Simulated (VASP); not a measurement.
# SiRu (Pm-3m) in VASP: notebook

One crystal, SiRu, is run at these levels: LDA; tasks: single point, relaxation of cell and atoms.

Everything below comes from runs of VASP 6.6.1. Logs are shortened: lines on timing, memory, paths and dates and some standing lists are left out, and cuts for length are marked.

### 1 Starting point

It takes space group Pm-3m (No. 221, cubic). Conventional cell: a = 2.893 Å, b = 2.893 Å, c = 2.893 Å, α = 90.00°, β = 90.00°, γ = 90.00°. Si (site symmetry m-3m) is surrounded by 8 Ru at 2.51 Å. Around Ru (site symmetry m-3m) lie 8 Si at 2.51 Å.

The cell comes from a database or a generator and needn't be the stable form of this composition.

### 2 Single point, LDA

Input file INCAR:

```
SYSTEM = SiRu
PREC     = Accurate       ! precision mode
ENCUT    = 520            ! plane-wave cutoff, eV
EDIFF    = 1E-6           ! SCF threshold, eV
ISMEAR   = 0              ! smearing method
SIGMA    = 0.1            ! smearing width, eV
LREAL    = .False.        ! projectors in reciprocal space
LASPH    = .True.         ! aspherical terms in the spheres
NELM     = 100            ! most SCF steps
ALGO     = Fast           ! electronic algorithm
ISIF     = 2              ! what is computed and relaxed
LWAVE    = .False.        ! write WAVECAR
LCHARG   = .False.        ! write CHGCAR
NBANDS   = 16             ! bands
```

Input file KPOINTS:

```
Automatic mesh
0
Gamma
  14 14 14
  0 0 0
```

Input file POSCAR:

```
SiRu
1.0
    2.8929647387      0.0000000000      0.0000000000
    0.0000000000      2.8929647387      0.0000000000
    0.0000000000      0.0000000000      2.8929647387
Si Ru
1 1
Direct
    0.5000000000      0.5000000000      0.5000000000
    0.0000000000      0.0000000000      0.0000000000
```

Potentials or basis: VASP PAW LDA potentials, release 64 (Si, Ru_pv).

Command:

```sh
> cat potpaw_LDA.64/Si/POTCAR potpaw_LDA.64/Ru_pv/POTCAR > POTCAR
> mpirun -np 1 vasp_std > vasp.out
```

OUTCAR:

```text
SYSTEM = SiRu
   PREC = Accurate
   ENCUT = 520
   EDIFF = 1E-6
   ISMEAR = 0
   LREAL = .False.
   LASPH = .True.
   NELM = 100
   ISIF = 2

 ion  position               nearest neighbor table
   1  0.500  0.500  0.500-   2 2.51   2 2.51   2 2.51   2 2.51   2 2.51   2 2.51   2 2.51   2 2.51

   2  0.000  0.000  0.000-   1 2.51   1 2.51   1 2.51   1 2.51   1 2.51   1 2.51   1 2.51   1 2.51

  LATTYP: Found a simple cubic cell.
 ALAT       =     2.8929647387

  Lattice vectors:

 A1 = (   2.8929647387,   0.0000000000,   0.0000000000)
 A2 = (   0.0000000000,   2.8929647387,   0.0000000000)
 A3 = (   0.0000000000,   0.0000000000,   2.8929647387)

Analysis of symmetry for initial positions (statically):
=====================================================================
 Subroutine PRICEL returns:
 Original cell was already a primitive cell.

 Routine SETGRP: Setting up the symmetry group for a
 simple cubic supercell.

 Subroutine GETGRP returns: Found 48 space group operations
 (whereof 48 operations were pure point group operations)
 out of a pool of 48 trial point group operations.

The static configuration has the point symmetry O_h .

Analysis of symmetry for dynamics (positions and initial velocities):
=====================================================================
 Subroutine PRICEL returns:
 Original cell was already a primitive cell.

 Routine SETGRP: Setting up the symmetry group for a
 simple cubic supercell.

 Subroutine GETGRP returns: Found 48 space group operations
 (whereof 48 operations were pure point group operations)
 out of a pool of 48 trial point group operations.

The dynamic configuration has the point symmetry O_h .

 Subroutine INISYM returns: Found 48 space group operations
 (whereof 48 operations are pure point group operations),
 and found     1 'primitive' translations

----------------------------------------------------------------------------------------

                                     Primitive cell

  volume of cell :      24.2119

  direct lattice vectors                    reciprocal lattice vectors
     2.892964739  0.000000000  0.000000000     0.345666156  0.000000000  0.000000000
     0.000000000  2.892964739  0.000000000     0.000000000  0.345666156  0.000000000
     0.000000000  0.000000000  2.892964739     0.000000000  0.000000000  0.345666156

  length of vectors
     2.892964739  2.892964739  2.892964739     0.345666156  0.345666156  0.345666156

  position of ions in fractional coordinates (direct lattice)
     0.500000000  0.500000000  0.500000000
     0.000000000  0.000000000  0.000000000

  ion indices of the primitive-cell ions
   primitive index   ion index
                 1           1
                 2           2

----------------------------------------------------------------------------------------

 KPOINTS: Automatic mesh

Automatic generation of k-mesh.
 Grid dimensions read from file:
 generate k-points for:   14   14   14

 Generating k-lattice:

  Cartesian coordinates                     Fractional coordinates (reciprocal lattice)
     0.024690440  0.000000000  0.000000000     0.071428571  0.000000000  0.000000000
     0.000000000  0.024690440  0.000000000     0.000000000  0.071428571  0.000000000
     0.000000000  0.000000000  0.024690440     0.000000000  0.000000000  0.071428571

  Length of vectors
     0.024690440  0.024690440  0.024690440

  Shift w.r.t. Gamma in fractional coordinates (k-lattice)
     0.000000000  0.000000000  0.000000000

 Subroutine IBZKPT returns following result:
 ===========================================

 Found    120 irreducible k-points:

 Following reciprocal coordinates:
            Coordinates               Weight
  0.000000  0.000000  0.000000      1.000000
  0.071429  0.000000  0.000000      6.000000
  0.142857  0.000000  0.000000      6.000000
  0.214286  0.000000  0.000000      6.000000
  0.285714  0.000000  0.000000      6.000000
  0.357143  0.000000  0.000000      6.000000
[... 16 lines left out ...]
  0.285714  0.214286  0.000000     24.000000
  0.357143  0.214286  0.000000     24.000000
 [... further k-points ...]
   k-points           NKPTS =    120   k-points in BZ     NKDIM =    120   number of bands    NBANDS=     16
   number of dos      NEDOS =    301   number of ions     NIONS =      2
   total plane-waves  NPLWV =  13824
   dimension x,y,z NGX =    24 NGY =   24 NGZ =   24
   dimension x,y,z NGXF=    48 NGYF=   48 NGZF=   48
   ions per type =               1   1
   NGX,Y,Z   is equivalent  to a cutoff of  13.79, 13.79, 13.79 a.u.
   NGXF,Y,Z  is equivalent  to a cutoff of  27.58, 27.58, 27.58 a.u.
 SYSTEM =  SiRu
   PREC   = accura    normal or accurate (medium, high low for compatibility)
   ISTART =      0    job   : 0-new  1-cont  2-samecut
   ICHARG =      2    charge: 1-file 2-atom 10-const
   ISPIN  =      1    spin polarized calculation?
   LNONCOLLINEAR =      F non collinear calculations
   LSORBIT =      F    spin-orbit coupling
   LASPH  =      T    aspherical Exc in radial PAW
   ENCUT  =  520.0 eV  38.22 Ry    6.18 a.u.   5.38  5.38  5.38*2*pi/ulx,y,z
   NELM   =    100;   NELMIN=  2; NELMDL= -5     # of ELM steps
   EDIFF  = 0.1E-05   stopping-criterion for ELM
   LREAL  =      F    real-space projection
   EDIFFG = 0.1E-04   stopping-criterion for IOM
   NSW    =      0    number of steps for IOM
   IBRION =     -1    ionic relax: 0-MD 1-quasi-New 2-CG
   NFREE  =      0    steps in history (QN), initial steepest desc. (CG)
   ISIF   =      2    stress and relaxation
   ISYM   =      2    0-nonsym 1-usesym 2-fastsym
   POTIM  = 0.5000    time-step for ionic-motion
   TEBEG  =    0.0;   TEEND  =   0.0 temperature during run
   PSTRESS=    0.0 pullay stress
   NELECT =      18.0000    total number of electrons
   NUPDOWN=      -1.0000    fix difference up-down
   EMIN   =  10.00;   EMAX   =-10.00  energy-range for DOS
   EFERMI =   0.00;   METHOD = LEGACY
   ISMEAR =     0;   SIGMA  =   0.10  broadening in eV -4-tet -1-fermi 0-gaus
   EFERMI_NEDOS =   21; number of points for ismear=-14 and -15
   IALGO  =     68    algorithm
   IMIX   =      4    mixing-type and parameters
     AMIX     =   0.40;   BMIX     =  1.00
     AMIX_MAG =   1.60;   BMIX_MAG =  1.00
  volume/ion in A,a.u.               =      12.11        81.70
  Fermi-wavevector in a.u.,A,eV,Ry     =   1.483050  2.802559 29.925170  2.199438
  Thomas-Fermi vector in A             =   2.596760
   LORBIT       =      0    0 simple, 1 ext, 2 COOP (PROOUT), +10 PAW based schemes
   GGA     = CA    functional components
   LHFCALC =     F    Hartree Fock is set to
   AEXX    =    0.0000 exact exchange contribution
   IVDW    =     0    specifies the selected vdW correction
   LEPSILON=     F    determine dielectric tensor
   LRPA    =     F    only Hartree local field effects (RPA)
 non-spin polarized calculation
 RMM-DIIS sequential band-by-band and
 Gauss-broadening in eV      SIGMA  =   0.10
  energy-cutoff  :      520.00
  volume of cell :       24.21
 maximum number of plane-waves:       672
 NGX is ok and might be reduce to    24
   NGX = 11   NGY = 11   NGZ = 11

 number of electron      18.0000001 magnetization

 Free energy of the ion-electron system (eV)
  ---------------------------------------------------
  ext. energy  EPLUGINS =         0.00000000
  ---------------------------------------------------
  free energy    TOTEN  =       -18.06468752 eV

  energy without entropy =      -18.06336904  energy(sigma->0) =      -18.06402828

 E-fermi :  13.8686     XC(G=0): -13.5455

 val. band max:       13.8577791713   @ k =   0.5000   0.3571   0.2857
 cond. band min:      13.9403135582   @ k =   0.5000   0.5000   0.4286
 fundamental gap:      0.0825343868
 Fermi energy:        13.8686205016

 k-point     1 :       0.0000    0.0000    0.0000
  band No.  band energies     occupation
      1     -28.9120      2.00000
      2     -28.9120      2.00000
      3     -28.9120      2.00000
      4       0.4012      2.00000
      5       8.4325      2.00000
      6       8.4325      2.00000
[... 8 lines left out ...]
     15      24.3400      0.00000
     16      25.5771      0.00000

 k-point     2 :       0.0714    0.0000    0.0000
  band No.  band energies     occupation
      1     -28.9279      2.00000
      2     -28.9106      2.00000
      3     -28.9106      2.00000
      4       0.5038      2.00000
      5       8.4469      2.00000
      6       8.4747      2.00000
[... 8 lines left out ...]
     15      24.3410      0.00000
     16      25.9143      0.00000

 k-point     3 :       0.1429    0.0000    0.0000
  band No.  band energies     occupation
      1     -28.9722      2.00000
      2     -28.9067      2.00000
      3     -28.9067      2.00000
      4       0.8071      2.00000
      5       8.4380      2.00000
      6       8.5966      2.00000
[... 8 lines left out ...]
     15      24.3449      0.00000
     16      27.0495      0.00000

 k-point     4 :       0.2143    0.0000    0.0000
  band No.  band energies     occupation
      1     -29.0358      2.00000
      2     -28.9011      2.00000
      3     -28.9011      2.00000
      4       1.2981      2.00000
      5       8.2581      2.00000
      6       8.7826      2.00000
[... 8 lines left out ...]
     15      24.3875      0.00000
     16      28.8495      0.00000

 k-point     5 :       0.2857    0.0000    0.0000
  band No.  band energies     occupation
      1     -29.1057      2.00000
      2     -28.8948      2.00000
      3     -28.8948      2.00000
      4       1.9567      2.00000
      5       7.7531      2.00000
      6       9.0048      2.00000
[... 8 lines left out ...]
     15      24.5186      0.00000
     16      27.3094      0.00000

 k-point     6 :       0.3571    0.0000    0.0000
  band No.  band energies     occupation
      1     -29.1680      2.00000
      2     -28.8891      2.00000
      3     -28.8891      2.00000
      4       2.7552      2.00000
      5       6.9326      2.00000
      6       9.2222      2.00000
[... 8 lines left out ...]
     15      25.8173      0.00000
     16      25.8176      0.00000

 k-point     7 :       0.4286    0.0000    0.0000
  band No.  band energies     occupation
      1     -29.2109      2.00000
      2     -28.8852      2.00000
      3     -28.8852      2.00000
      4       3.6418      2.00000
      5       5.9648      2.00000
      6       9.3842      2.00000
[... 8 lines left out ...]
     15      24.4061      0.00000
     16      24.4930      0.00000

 k-point     8 :       0.5000    0.0000    0.0000
  band No.  band energies     occupation
      1     -29.2261      2.00000
      2     -28.8837      2.00000
      3     -28.8837      2.00000
      4       4.2832      2.00000
      5       5.2850      2.00000
      6       9.4446      2.00000
[... 8 lines left out ...]
     15      23.2470      0.00000
     16      24.4449      0.00000

 k-point     9 :       0.0714    0.0714    0.0000
  band No.  band energies     occupation
      1     -28.9273      2.00000
      2     -28.9256      2.00000
      3     -28.9093      2.00000
      4       0.6053      2.00000
      5       8.4814      2.00000
      6       8.4999      2.00000
[... 8 lines left out ...]
     15      24.3414      0.00000
     16      26.2028      0.00000
[... 172 lines left out ...]
 k-point    19 :       0.3571    0.1429    0.0000
  band No.  band energies     occupation
      1     -29.1604      2.00000
      2     -28.9467      2.00000
      3     -28.8839      2.00000
      4       3.0158      2.00000
      5       7.1147      2.00000
      6       9.3056      2.00000
[... 8 lines left out ...]
     15      25.7903      0.00000
     16      26.2248      0.00000

 k-point    20 :       0.4286    0.1429    0.0000
  band No.  band energies     occupation
      1     -29.2028      2.00000
      2     -28.9424      2.00000
      3     -28.8799      2.00000
      4       3.7969      2.00000
      5       6.2493      2.00000
      6       9.5433      2.00000
[... 8 lines left out ...]
     15      24.8130      0.00000
     16      26.3368      0.00000

 k-point    21 :       0.5000    0.1429    0.0000
  band No.  band energies     occupation
      1     -29.2179      2.00000
      2     -28.9409      2.00000
      3     -28.8785      2.00000
      4       4.2750      2.00000
      5       5.7357      2.00000
      6       9.6771      2.00000
[... 8 lines left out ...]
     15      24.3434      0.00000
     16      26.3513      0.00000

 k-point    22 :       0.2143    0.2143    0.0000
  band No.  band energies     occupation
      1     -29.0267      2.00000
      2     -29.0180      2.00000
      3     -28.8902      2.00000
      4       2.0901      2.00000
      5       8.4392      2.00000
      6       8.8324      2.00000
[... 8 lines left out ...]
     15      26.3025      0.00000
     16      26.4190      0.00000

 k-point    23 :       0.2857    0.2143    0.0000
  band No.  band energies     occupation
      1     -29.0911      2.00000
      2     -29.0144      2.00000
      3     -28.8839      2.00000
      4       2.6517      2.00000
      5       7.9835      2.00000
      6       9.0354      2.00000
[... 8 lines left out ...]
     15      25.0695      0.00000
     16      26.7072      0.00000

 k-point    24 :       0.3571    0.2143    0.0000
  band No.  band energies     occupation
      1     -29.1522      2.00000
      2     -29.0076      2.00000
      3     -28.8783      2.00000
      4       3.2983      2.00000
      5       7.2959      2.00000
      6       9.3036      2.00000
[... 8 lines left out ...]
     15      24.3442      0.00000
     16      26.0666      0.00000

 [... further k-points ...]
[... 5 lines left out ...]
  --------------------------------------------------------------------------------------
  -------------------------------------------------------------------------------------
  Total        0.1081570      0.1081570      0.1081570     -0.0000000     -0.0000000      0.0000000
  in kB        7.1570785      7.1570785      7.1570785     -0.0000000     -0.0000000      0.0000000
  external PRESSURE =       7.1570785 kB  Pullay stress =       0.0000000 kB

 VOLUME and BASIS-vectors are now :
 -----------------------------------------------------------------------------
  energy-cutoff  :      520.00
  volume of cell :       24.21
      direct lattice vectors                 reciprocal lattice vectors
     2.892964739  0.000000000  0.000000000     0.345666156  0.000000000  0.000000000
     0.000000000  2.892964739  0.000000000     0.000000000  0.345666156  0.000000000
     0.000000000  0.000000000  2.892964739     0.000000000  0.000000000  0.345666156

 POSITION                                       TOTAL-FORCE (eV/Angst)
 -----------------------------------------------------------------------------------
      1.44648      1.44648      1.44648         0.000000      0.000000      0.000000
      0.00000      0.00000      0.00000         0.000000      0.000000      0.000000
 -----------------------------------------------------------------------------------
    total drift:                                0.000000      0.000000      0.000000

  FREE ENERGIE OF THE ION-ELECTRON SYSTEM (eV)
  ---------------------------------------------------
  free  energy   TOTEN  =       -18.0646875164 eV

  energy  without entropy=      -18.0633690359  energy(sigma->0) =      -18.06402828
```

Wall time 13 s (1 thread of Intel Xeon 6975P-C (Granite Rapids), shared host); peak memory 0.16 GiB.

What came out:

```
Free energy            : -18.0647 eV
Pressure               : 0.7 GPa
Band gap on the k mesh : none (metal or under the smearing width)
```

Levels at points of the mesh, in eV from the Fermi level:
```tsv
k point	band 7	band 8	band 9	band 10	band 11	band 12
(0.00, 0.00, 0.00)	-1.01	-1.01	-1.01	2.57	2.57	2.57
(0.50, 0.00, 0.00)	-3.53	-3.53	-0.65	1.13	5.31	8.99
(0.50, 0.50, 0.00)	-4.39	-2.66	-2.66	0.62	3.40	4.48
(0.50, 0.50, 0.50)	-3.27	0.73	0.73	2.74	2.74	2.74
```

### 3 Relaxation of cell and atoms, LDA

This run uses another cell than the first one, of 12.40 Å³/atom, 1.024 times its volume.

Input file INCAR:

```
PREC = Accurate ; ENCUT = 600
EDIFF = 1E-6 ; ISMEAR = 0
SIGMA = 0.1 ; LREAL = F
LASPH = T ; NELM = 100
ALGO = Normal ; ISIF = 3
LWAVE = F ; LCHARG = F
IBRION = 2 ; NSW = 100
EDIFFG = -0.005
```

Input file KPOINTS:

```
Automatic mesh
0
Gamma
  14 14 14
```

Input file POSCAR:

```
SiRu
1.0
    2.9161240700      0.0000000000      0.0000000000
    0.0000000000      2.9161240700      0.0000000000
    0.0000000000      0.0000000000      2.9161240700
Si Ru
1 1
Direct
    0.5000000000      0.5000000000      0.5000000000
    0.0000000000      0.0000000000      0.0000000000
```

Potentials or basis: VASP PAW LDA potentials, release 64 (Si, Ru_pv).

Command:

```sh
> cat potpaw_LDA.64/Si/POTCAR potpaw_LDA.64/Ru_pv/POTCAR > POTCAR
> mpirun -np 1 vasp_std > vasp.out
```

It took 22 s on 1 thread of Intel Xeon 6975P-C (Granite Rapids), shared host; peak memory 0.17 GiB.

Results (log left out):

```
Free energy                            : -18.0654 eV
Relaxed volume                         : 12.14 Å³/atom
Relaxed cell                           : a = 2.896 Å, b = 2.896 Å, c = 2.896 Å, α = 90.00°, β = 90.00°, γ = 90.00°
Space group after relaxing (to 0.05 Å) : Pm-3m (No. 221)
Energy gained by relaxing              : 4.8 meV/atom
Ionic steps                            : 3
Pressure after relaxing                : 0.0 GPa
Band gap on the k mesh                 : none (metal or under the smearing width)
```

The path:
```
step  energy change (eV)  largest force (eV/Å)  pressure (GPa)  volume (Å³)
   1              0.0000                0.0000           -5.83        24.80
   2              0.0359                0.0000           14.32        23.21
   3             -0.0097                0.0000           -0.04        24.29
```

Final structure:
```
Si Ru
1.0
     2.89589    0.00000    0.00000
     0.00000    2.89589    0.00000
     0.00000    0.00000    2.89589
Si Ru
1 1
Direct
  0.50000 0.50000 0.50000
  0.00000 0.00000 0.00000
```

Levels at points of the mesh, in eV from the Fermi level:
| k point | band 5 | band 6 | band 7 | band 8 | band 9 | band 10 | band 11 | band 12 | band 13 |
| --- | --- | --- | --- | --- | --- | --- | --- | --- | --- |
| (0.00, 0.00, 0.00) | -5.41 | -5.41 | -1.00 | -1.00 | -1.00 | 2.57 | 2.57 | 2.57 | 9.47 |
| (0.50, 0.00, 0.00) | -8.56 | -4.40 | -3.51 | -3.51 | -0.64 | 1.13 | 5.33 | 8.96 | 8.96 |
| (0.50, 0.50, 0.00) | -4.78 | -4.37 | -4.37 | -2.65 | -2.65 | 0.62 | 3.38 | 4.46 | 5.89 |
| (0.50, 0.50, 0.50) | -7.36 | -7.36 | -3.28 | 0.73 | 0.73 | 2.74 | 2.74 | 2.74 | 6.56 |

(Part 1 of 2 ends here.)
